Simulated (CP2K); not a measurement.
# Sn2Pt (Fm-3m) in CP2K: further runs

Runs on Sn2Pt. Level: PBEsol. Tasks: single point, equation of state.

All numbers are computed with CP2K 2026.2; they aren't measurements. Logs are shortened: lines on timing, memory, paths and dates and some standing lists are left out, and cuts for length are marked.

## (1) The structure

The structure is cubic, space group Fm-3m (No. 225). The conventional cell has a = 6.425 Å, b = 6.425 Å, c = 6.425 Å, α = 90.00°, β = 90.00°, γ = 90.00°. Around Pt (site symmetry m-3m) lie 8 Sn at 2.78 Å. Around Sn (site symmetry -43m) lie 4 Pt at 2.78 Å.

## (2) Single point, PBEsol, 22.10 Å³/atom

File sn2pt_eos.inp:

```
&GLOBAL
  PROJECT sn2pt_eos
  RUN_TYPE ENERGY_FORCE
  PRINT_LEVEL LOW
&END GLOBAL
&FORCE_EVAL
  METHOD QS
  STRESS_TENSOR ANALYTICAL
  &DFT
    BASIS_SET_FILE_NAME BASIS_MOLOPT_UZH
    POTENTIAL_FILE_NAME POTENTIAL_UZH
    &MGRID
      CUTOFF 450
      REL_CUTOFF 60
      NGRIDS 5
    &END MGRID
    &QS
      METHOD GPW
      EPS_DEFAULT 1.0E-9
    &END QS
    &KPOINTS
      SCHEME MONKHORST-PACK 7 7 7
      GAMMA_CENTERED T
      SYMMETRY T
      SYMMETRY_BACKEND SPGLIB
    &END KPOINTS
    &SCF
      SCF_GUESS ATOMIC
      EPS_SCF 1.0E-6
      MAX_SCF 100
      ADDED_MOS 15
      CHOLESKY OFF
      EPS_EIGVAL 1.0E-7
      &DIAGONALIZATION ON
        ALGORITHM STANDARD
      &END DIAGONALIZATION
      &MIXING ON
        METHOD BROYDEN_MIXING
        ALPHA 0.4
        BETA 1.5
        NBUFFER 8
      &END MIXING
      &SMEAR ON
        METHOD FERMI_DIRAC
        ELECTRONIC_TEMPERATURE [K] 1160.452
      &END SMEAR
    &END SCF
    &XC
      &XC_FUNCTIONAL
        &GGA_X_PBE_SOL
        &END GGA_X_PBE_SOL
        &GGA_C_PBE_SOL
        &END GGA_C_PBE_SOL
      &END XC_FUNCTIONAL
    &END XC
    &PRINT
      &KPOINTS ON
      &END KPOINTS
      &MULLIKEN ON
      &END MULLIKEN
      &MO ON
        ENERGIES T
        OCCUPATION_NUMBERS T
        &EACH
          QS_SCF 0
        &END EACH
        ADD_LAST NUMERIC
      &END MO
    &END PRINT
  &END DFT
  &SUBSYS
    &CELL
      A 4.5431610691 0.0000000000 0.0000000000
      B 2.2715805346 3.9344928993 0.0000000000
      C 2.2715805346 1.3114976331 3.7094754795
      PERIODIC XYZ
    &END CELL
    &COORD
      SCALED
      Pt  0.0000000000 0.0000000000 0.0000000000
      Sn  0.7500000000 0.7500000000 0.7500000000
      Sn  0.2500000000 0.2500000000 0.2500000000
    &END COORD
    &KIND Pt
      BASIS_SET TZVP-MOLOPT-PBE-GTH-q18
      POTENTIAL GTH-PBE-q18
    &END KIND
    &KIND Sn
      BASIS_SET TZVP-MOLOPT-PBE-GTH-q4
      POTENTIAL GTH-PBE-q4
    &END KIND
    &PRINT
      &ATOMIC_COORDINATES ON
      &END ATOMIC_COORDINATES
      &CELL ON
      &END CELL
      &SYMMETRY ON
      &END SYMMETRY
    &END PRINT
  &END SUBSYS
  &PRINT
    &FORCES ON
    &END FORCES
    &STRESS_TENSOR ON
    &END STRESS_TENSOR
  &END PRINT
&END FORCE_EVAL
```

Potentials or basis: POTENTIAL_UZH Pt GTH-PBE-q18, Sn GTH-PBE-q4; TZVP-MOLOPT-PBE-GTH basis.

Launch:

```bash
$ OMP_NUM_THREADS=1 cp2k.psmp -i sn2pt_eos.inp -o sn2pt_eos.out
```

sn2pt_eos.out:

```text

 CP2K| version string:                                       CP2K version 2026.2
 CP2K| Input file name                                             sn2pt_eos.inp

 GLOBAL| Force Environment number                                              1
 GLOBAL| Basis set file name                                    BASIS_MOLOPT_UZH
 GLOBAL| Potential file name                                       POTENTIAL_UZH
 GLOBAL| MM Potential file name                                     MM_POTENTIAL
 GLOBAL| Coordinate file name                                      __STD_INPUT__
 GLOBAL| Method name                                                        CP2K
 GLOBAL| Project name                                                  sn2pt_eos
 GLOBAL| Run type                                                   ENERGY_FORCE
 GLOBAL| FFT library                                                       FFTW3
[... 6 lines left out ...]
 GLOBAL| Total number of message passing processes                             1
 GLOBAL| Number of threads for this process                                    1
 GLOBAL| CPU model name           Intel(R) Xeon(R) Platinum 8259CL CPU @ 2.50GHz

 CELL| Volume [angstrom^3]:                                            66.307004
 CELL| Vector a [angstrom]:       4.543     0.000     0.000   |a| =     4.543161
 CELL| Vector b [angstrom]:       2.272     3.934     0.000   |b| =     4.543161
 CELL| Vector c [angstrom]:       2.272     1.311     3.709   |c| =     4.543161
 CELL| Angle (b,c), alpha [degree]:                                    60.000000
 CELL| Angle (a,c), beta  [degree]:                                    60.000000
 CELL| Angle (a,b), gamma [degree]:                                    60.000000
 CELL| Numerically orthorhombic:                                              NO
 CELL| Periodicity                                                           XYZ

 CELL_REF| Volume [angstrom^3]:                                        66.307004
 CELL_REF| Vector a [angstrom     4.543     0.000     0.000   |a| =     4.543161
 CELL_REF| Vector b [angstrom     2.272     3.934     0.000   |b| =     4.543161
 CELL_REF| Vector c [angstrom     2.272     1.311     3.709   |c| =     4.543161
 CELL_REF| Angle (b,c), alpha [degree]:                                60.000000
 CELL_REF| Angle (a,c), beta  [degree]:                                60.000000
 CELL_REF| Angle (a,b), gamma [degree]:                                60.000000
 CELL_REF| Numerically orthorhombic:                                          NO
 CELL_REF| Periodicity                                                       XYZ
[... 9 lines left out ...]
 TOTAL NUMBERS AND MAXIMUM NUMBERS

  Total number of            - Atomic kinds:                                   2
                             - Atoms:                                          3
                             - Shell sets:                                     3
                             - Shells:                                        25
                             - Primitive Cartesian functions:                 14
                             - Cartesian basis functions:                     77
                             - Spherical basis functions:                     69

  Maximum angular momentum of- Orbital basis functions:                        3
                             - Local part of the GTH pseudopotential:          2
                             - Non-local part of the GTH pseudopotential:      5

 MODULE QUICKSTEP: ATOMIC COORDINATES IN ANGSTROM

   Atom Kind Element         X             Y             Z       Z(eff)     Mass
      1    1 Pt   78      0.000000      0.000000      0.000000  18.0000 195.0840
      2    2 Sn   50      6.814742      3.934493      2.782107   4.0000 118.7100
      3    2 Sn   50      2.271581      1.311498      0.927369   4.0000 118.7100

 Crystal Symmetry Information
       International Symbol:                                               Fm-3m
       Point Group Symbol:                                                  m-3m
       Schoenflies Symbol:                                                  Oh^5
       Number of Symmetry Operations:                                         48

 SCF PARAMETERS         Density guess:                                    ATOMIC
                        --------------------------------------------------------
                        max_scf:                                             100
[... 7 lines left out ...]
                        --------------------------------------------------------
                        level_shift [a.u.]:                             0.000000
                        added MOs                                        15    0
                        --------------------------------------------------------
                        Mixing method:                            BROYDEN_MIXING
[... 32 lines left out ...]

 Extrapolation method: initial_guess

 Number of electrons:                                                         26
 Number of occupied orbitals:                                                 13
 Number of molecular orbitals:                                                28

 Number of orbital functions:                                                 69
 Number of independent orbital functions:                                     69

 SCF WAVEFUNCTION OPTIMIZATION

  Step     Update method      Time    Convergence         Total energy    Change
  ------------------------------------------------------------------------------
     1 NoMix/Diag. 0.40E+00    3.9     0.48602933      -127.6034416153 -1.28E+02
     2 Broy./Diag. 0.40E+00    3.9     0.07462246      -128.5737316814 -9.70E-01
     3 Broy./Diag. 0.40E+00    3.9     0.04149426      -127.5954084373  9.78E-01
     4 Broy./Diag. 0.40E+00    3.9     0.06765405      -127.0851253609  5.10E-01
     5 Broy./Diag. 0.40E+00    3.9     0.00780376      -127.0778315569  7.29E-03
     6 Broy./Diag. 0.40E+00    4.1     0.00853170      -127.0956011487 -1.78E-02
     7 Broy./Diag. 0.40E+00    4.0     0.00129190      -127.0923201094  3.28E-03
     8 Broy./Diag. 0.40E+00    4.2     0.00117133      -127.0933679335 -1.05E-03
     9 Broy./Diag. 0.40E+00    4.3     0.00018852      -127.0996305289 -6.26E-03
    10 Broy./Diag. 0.40E+00    4.1     0.00003843      -127.1004007592 -7.70E-04
    11 Broy./Diag. 0.40E+00    3.8     0.00005333      -127.1003980431  2.72E-06
    12 Broy./Diag. 0.40E+00    4.0     0.00000613      -127.1005281712 -1.30E-04
    13 Broy./Diag. 0.40E+00    4.0     0.00000910      -127.1005337782 -5.61E-06
    14 Broy./Diag. 0.40E+00    4.0     0.00000024      -127.1005361759 -2.40E-06

  *** SCF run converged in    14 steps ***

  Electronic density on regular grids:        -26.0000000661       -0.0000000661
  Core density on regular grids:               25.9999999527       -0.0000000473
  Total charge density on r-space grids:       -0.0000001134
  Total charge density g-space grids:          -0.0000001134

  Overlap energy of the core charge distribution:               0.00000000234895
  Self energy of the core charge distribution:               -197.63104578527495
  Core Hamiltonian energy:                                     43.80735930763284
  Hartree energy:                                              40.48058364125694
  Exchange-correlation energy:                                -13.75595726475357
  Electronic entropic energy:                                  -0.00147607726008
  Fermi energy:                                                 0.30875827017089

  Total energy:                                              -127.10053617592767
  Total energy (extrapolated to T->0):                       -127.09979813729763

 MO| EIGENVALUES AND OCCUPATION NUMBERS FOR K POINT 1
 MO|
 MO|  Index      Eigenvalue [a.u.]        Eigenvalue [eV]             Occupation
 MO|      1              -3.317921             -90.285229               2.000000
 MO|      2              -1.654332             -45.016665               2.000000
 MO|      3              -1.654235             -45.014011               2.000000
 MO|      4              -1.654234             -45.014009               2.000000
 MO|      5              -0.057842              -1.573972               2.000000
 MO|      6               0.003463               0.094237               2.000000
[... 462 lines left out ...]
 MO|     27               0.896340              24.390645               0.000000
 MO|     28               1.158144              31.514713               0.000000
 MO| Sum:                                                              24.548386
 MO| E(Fermi):            0.308758 a.u.          8.401740 eV

 [... the levels of further k-points ...]

 !-----------------------------------------------------------------------------!
                     Mulliken Population Analysis

 #  Atom  Element  Kind  Atomic population                           Net charge
       1     Pt       1         18.712660                             -0.712660
       2     Sn       2          3.643670                              0.356330
       3     Sn       2          3.643669                              0.356331
 # Total charge                             26.000000                 -0.000000

 !-----------------------------------------------------------------------------!

 ENERGY| Total FORCE_EVAL ( QS ) energy [hartree]           -127.100536229590446

 FORCES| Atomic forces [hartree/bohr]
 FORCES|   Atom     x               y               z               |f|
 FORCES|      1 -1.82216690E-10 -7.19621298E-10 -7.27786978E-10   1.03958243E-09
 FORCES|      2 -3.68303191E-09  3.25841116E-09  7.25194061E-09   8.76199805E-09
 FORCES|      3  3.84781439E-09 -2.50322711E-09 -6.57549653E-09   8.01928776E-09
 FORCES| Sum    -1.74342089E-11  3.55627546E-11 -5.13429014E-11
 FORCES| Total atomic force                                       6.48440798E-11

 STRESS| Analytical stress tensor [bar]
 STRESS|                        x                   y                   z
 STRESS|      x        6.21226107358E+04   5.96850273677E-01   4.16872932401E-01
 STRESS|      y        5.96850273677E-01   6.21221430190E+04   2.38896814153E-01
 STRESS|      z        4.16872932401E-01   2.38896814153E-01   6.21218097663E+04
 STRESS| 1/3 Trace                                             6.21221878403E+04
 STRESS| Determinant                                           2.39739848908E+14

 STRESS| Eigenvectors and eigenvalues of the analytical stress tensor [bar]
 STRESS|                        1                   2                   3
 STRESS| Eigenvalues   6.21216308883E+04   6.21217477531E+04   6.21231848796E+04
 STRESS|      x          -0.436091215842     -0.440304243955      0.784829041397
 STRESS|      y           0.090580748120      0.846220403406      0.525077286625
 STRESS|      z           0.895332105721     -0.300071994051      0.329146196774
```

It took 67 s on 1 thread of Intel Xeon Platinum 8259CL at 2.50GHz (Skylake/Cascade Lake), shared host; peak memory 0.4 GiB.

What came out:

* Free energy: -3458.5815 eV
* Pressure: 6.2 GPa
* Band gap on the k mesh: none (metal or under the smearing width)
* Mulliken charges: Pt -0.71; Sn +0.36 e

Caveat: Mulliken charges move with the basis; the potentials were made for another functional, which shifts forces and pressure; the basis of atomic orbitals isn't converged, which shifts pressures, moduli and gaps.

## (3) Single point, PBEsol, 21.66 Å³/atom (volume scaled by 0.98)

Edit sn2pt_eos.inp of step 2 so:

```diff
@@ -11,2 +11,3 @@
     POTENTIAL_FILE_NAME POTENTIAL_UZH
+    WFN_RESTART_FILE_NAME previous-RESTART.kp
     &MGRID
@@ -27,3 +28,3 @@
     &SCF
-      SCF_GUESS ATOMIC
+      SCF_GUESS RESTART
       EPS_SCF 1.0E-6
@@ -72,5 +73,5 @@
     &CELL
-      A 4.5431610691 0.0000000000 0.0000000000
-      B 2.2715805346 3.9344928993 0.0000000000
-      C 2.2715805346 1.3114976331 3.7094754795
+      A 4.5126691365 0.0000000000 0.0000000000
+      B 2.2563345683 3.9080861110 0.0000000000
+      C 2.2563345683 1.3026953703 3.6845789208
       PERIODIC XYZ
```

Potentials or basis: POTENTIAL_UZH Pt GTH-PBE-q18, Sn GTH-PBE-q4; TZVP-MOLOPT-PBE-GTH basis.

Launch:

```bash
$ OMP_NUM_THREADS=1 cp2k.psmp -i sn2pt_eos.inp -o sn2pt_eos.out
```

It took 59 s on 1 thread of Intel Xeon Platinum 8259CL at 2.50GHz (Skylake/Cascade Lake), shared host; peak memory 0.4 GiB.

Results (log left out):

- Free energy: -3458.5191 eV
- Pressure: 8.9 GPa
- Band gap on the k mesh: none (metal or under the smearing width)
- Mulliken charges: Pt -0.71; Sn +0.36 e

Caveat: Mulliken charges move with the basis; the potentials were made for another functional, which shifts forces and pressure; the basis of atomic orbitals isn't converged, which shifts pressures, moduli and gaps.

## (4) Single point, PBEsol, 22.54 Å³/atom (volume scaled by 1.02)

Edit sn2pt_eos.inp of step 3 so:

```diff
@@ -73,5 +73,5 @@
     &CELL
-      A 4.5126691365 0.0000000000 0.0000000000
-      B 2.2563345683 3.9080861110 0.0000000000
-      C 2.2563345683 1.3026953703 3.6845789208
+      A 4.5732491053 0.0000000000 0.0000000000
+      B 2.2866245527 3.9605499030 0.0000000000
+      C 2.2866245527 1.3201833010 3.7340422582
       PERIODIC XYZ
```

Launch:

```bash
$ OMP_NUM_THREADS=1 cp2k.psmp -i sn2pt_eos.inp -o sn2pt_eos.out
```

Wall time 56 s (1 thread of Intel Xeon Platinum 8259CL at 2.50GHz (Skylake/Cascade Lake), shared host); peak memory 0.39 GiB.

The run converged. Its results:

| Property | Result |
| --- | --- |
| Free energy | -3458.6227 eV |
| Pressure | 3.8 GPa |
| Band gap on the k mesh | none (metal or under the smearing width) |
| Mulliken charges | Pt -0.71; Sn +0.36 e |

Caveat: Mulliken charges move with the basis; the potentials were made for another functional, which shifts forces and pressure; the basis of atomic orbitals isn't converged, which shifts pressures, moduli and gaps.

## (5) Single point, PBEsol, 21.22 Å³/atom (volume scaled by 0.96)

Edit sn2pt_eos.inp of step 4 so:

```diff
@@ -73,5 +73,5 @@
     &CELL
-      A 4.5732491053 0.0000000000 0.0000000000
-      B 2.2866245527 3.9605499030 0.0000000000
-      C 2.2866245527 1.3201833010 3.7340422582
+      A 4.4817594737 0.0000000000 0.0000000000
+      B 2.2408797369 3.8813175578 0.0000000000
+      C 2.2408797369 1.2937725193 3.6593412868
       PERIODIC XYZ
```

Launch:

```bash
$ OMP_NUM_THREADS=1 cp2k.psmp -i sn2pt_eos.inp -o sn2pt_eos.out
```

It took 63 s on 1 thread of Intel Xeon Platinum 8259CL at 2.50GHz (Skylake/Cascade Lake), shared host; peak memory 0.4 GiB.

It converged, with:

```yaml
Free_energy: -3458.4328 eV
Pressure: 11.9 GPa
Band_gap_on_the_k_mesh: none (metal or under the smearing width)
Mulliken_charges: Pt -0.71; Sn +0.35 e
```

Caveat: Mulliken charges move with the basis; the potentials were made for another functional, which shifts forces and pressure; the basis of atomic orbitals isn't converged, which shifts pressures, moduli and gaps.

## (6) Single point, PBEsol, 22.99 Å³/atom (volume scaled by 1.04)

Edit sn2pt_eos.inp of step 5 so:

```diff
@@ -73,5 +73,5 @@
     &CELL
-      A 4.4817594737 0.0000000000 0.0000000000
-      B 2.2408797369 3.8813175578 0.0000000000
-      C 2.2408797369 1.2937725193 3.6593412868
+      A 4.6029463602 0.0000000000 0.0000000000
+      B 2.3014731802 3.9862684802 0.0000000000
+      C 2.3014731802 1.3287561601 3.7582899653
       PERIODIC XYZ
```

Potentials or basis: POTENTIAL_UZH Pt GTH-PBE-q18, Sn GTH-PBE-q4; TZVP-MOLOPT-PBE-GTH basis.

Launch:

```bash
$ OMP_NUM_THREADS=1 cp2k.psmp -i sn2pt_eos.inp -o sn2pt_eos.out
```

It took 58 s on 1 thread of Intel Xeon Platinum 8259CL at 2.50GHz (Skylake/Cascade Lake), shared host; peak memory 0.39 GiB.

Results (log left out):

- Free energy: -3458.6450 eV
- Pressure: 1.6 GPa
- Band gap on the k mesh: none (metal or under the smearing width)
- Mulliken charges: Pt -0.72; Sn +0.36 e

Caveat: Mulliken charges move with the basis; the potentials were made for another functional, which shifts forces and pressure; the basis of atomic orbitals isn't converged, which shifts pressures, moduli and gaps.

## (7) Single point, PBEsol, 20.78 Å³/atom (volume scaled by 0.94)

Edit sn2pt_eos.inp of step 6 so:

```diff
@@ -73,5 +73,5 @@
     &CELL
-      A 4.6029463602 0.0000000000 0.0000000000
-      B 2.3014731802 3.9862684802 0.0000000000
-      C 2.3014731802 1.3287561601 3.7582899653
+      A 4.4504174729 0.0000000000 0.0000000000
+      B 2.2252087365 3.8541745890 0.0000000000
+      C 2.2252087365 1.2847248630 3.6337506503
       PERIODIC XYZ
```

Launch:

```bash
$ OMP_NUM_THREADS=1 cp2k.psmp -i sn2pt_eos.inp -o sn2pt_eos.out
```

It took 70 s on 1 thread of Intel Xeon Platinum 8259CL at 2.50GHz (Skylake/Cascade Lake), shared host; peak memory 0.4 GiB.

Results (log left out):

```
Free energy            : -3458.3206 eV
Pressure               : 15.3 GPa
Band gap on the k mesh : none (metal or under the smearing width)
Mulliken charges       : Pt -0.71; Sn +0.35 e
```

Caveat: Mulliken charges move with the basis; the potentials were made for another functional, which shifts forces and pressure; the basis of atomic orbitals isn't converged, which shifts pressures, moduli and gaps.

## (8) Single point, PBEsol, 23.43 Å³/atom (volume scaled by 1.06)

Edit sn2pt_eos.inp of step 7 so:

```diff
@@ -73,5 +73,5 @@
     &CELL
-      A 4.4504174729 0.0000000000 0.0000000000
-      B 2.2252087365 3.8541745890 0.0000000000
-      C 2.2252087365 1.2847248630 3.6337506503
+      A 4.6322652804 0.0000000000 0.0000000000
+      B 2.3161326402 4.0116594099 0.0000000000
+      C 2.3161326402 1.3372198033 3.7822287634
       PERIODIC XYZ
```

Launch:

```bash
$ OMP_NUM_THREADS=1 cp2k.psmp -i sn2pt_eos.inp -o sn2pt_eos.out
```

Wall time 56 s (1 thread of Intel Xeon Platinum 8259CL at 2.50GHz (Skylake/Cascade Lake), shared host); peak memory 0.39 GiB.

It converged, with:

```
Free energy            : -3458.6503 eV
Pressure               : -0.3 GPa
Band gap on the k mesh : none (metal or under the smearing width)
Mulliken charges       : Pt -0.72; Sn +0.36 e
```

Caveat: Mulliken charges move with the basis; the potentials were made for another functional, which shifts forces and pressure; the basis of atomic orbitals isn't converged, which shifts pressures, moduli and gaps.

## (9) Equation of state, PBEsol

Potentials or basis: POTENTIAL_UZH Pt GTH-PBE-q18, Sn GTH-PBE-q4; TZVP-MOLOPT-PBE-GTH basis.

No new run: the results of the series are fitted here.

What came out:

* Equilibrium volume: 23.35 Å³/atom (rough: see the caveat)
* Bulk modulus: 99 GPa (rough)

Energy against volume, from the lowest point:
```
volume (Å³/atom)  energy (meV/atom)
          20.776             109.88
          21.218              72.49
          21.660              43.73
          22.102              22.93
          22.544               9.20
          22.986               1.78
          23.428               0.00
```

Caveat: the minimum lies near or beyond the end of the volumes run; the potentials were made for another functional, which shifts forces and pressure; the basis of atomic orbitals isn't converged, which shifts pressures, moduli and gaps.
